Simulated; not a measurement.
**FeH2O2 under changes of volume**

One of the cells (8.173 Å³/atom); the others are scaled copies at fixed shape and fractional positions:

```
CELL_PARAMETERS angstrom
3.24334 0.00000 0.00000
-1.62167 2.80882 0.00000
0.00000 0.00000 4.48560
ATOMIC_POSITIONS crystal
Fe 0.00000 0.00000 0.00000
O 0.66667 0.33333 0.22768
O 0.33333 0.66667 0.77232
H 0.66667 0.33333 0.44314
H 0.33333 0.66667 0.55686
```

The cell comes from a database or a generator and needn't be the stable form of this composition.

| Property | Result |
| --- | --- |
| Program | unnamed code |
| Functional | PBE |
| Potentials or basis | built-in PAW |
| Cutoff | 420 eV (not typed: the program's choice for these potentials) |
| k mesh | 9 × 9 × 6 |
| Occupations | fermi-dirac, width 0.05 eV |
| Spin | collinear spin, ferromagnetic start |
| Starting moments | [3.0, 0.0, 0.0, 0.0, 0.0] μB |

```csv
volume (Å³/atom),energy over the lowest point (meV/atom),pressure (GPa),gap on the mesh (eV),largest force (eV/Å)
7.682,29.16,14.0,0.29,1.296
7.846,?,?,?,?
8.009,8.02,6.9,0.32,0.608
8.173,2.51,3.9,0.33,0.293
8.336,0.00,1.2,0.33,0.072
8.500,0.13,-1.3,0.33,0.288
8.663,2.67,-3.6,0.33,0.555
```

Question: What does the run at 7.846 Å³/atom give?

Answer: Energy over the lowest point 16.78 meV/atom; pressure 10.3 GPa; gap on the mesh 0.30 eV; largest force 0.943 eV/Å.

Worked out: A Birch-Murnaghan fit of order 3 (a polynomial in V^(-2/3)) to the other rows has its minimum at 8.41 Å³/atom with B0 = V·E''(V) = 128 GPa and B' = 4.2 at fixed shape and positions, which overstates the stiffness. It gives 16.74 meV/atom at 7.846 Å³/atom, against the run's 16.78, and -dE/dV = 10.3 GPa, against 10.3. A parabola through the other rows of the gap, of slope 0.699 eV per unit of ln V there, gives 0.31 eV, against the run's 0.30.

Energies are extrapolated to zero smearing.

Caveats: odd divisions of the mesh miss points on the zone boundary, where band edges often lie, so the gap on the mesh can be too wide; a cell with one magnetic atom can't hold antiferromagnetic order, which such compounds often take; forces of over 1 eV/Å show positions far from the minimum, so gaps and moduli don't describe the material at rest (some runs).

A mesh can miss the band edges.

Run times: 7 timed runs behind this (PBE single point; inputs of 5 atoms) took 4.6 to 5.3 s of wall time each (median 4.8 s), on 2 threads of AMD EPYC 7B13 (Zen 3). Launch command: `dft run input.yaml --threads 2 --pin off --max-ram 5120MiB --backend cpu --events-out ev --progress --plain --runs-dir out`. The hosts were shared with other jobs. The program was a development build.
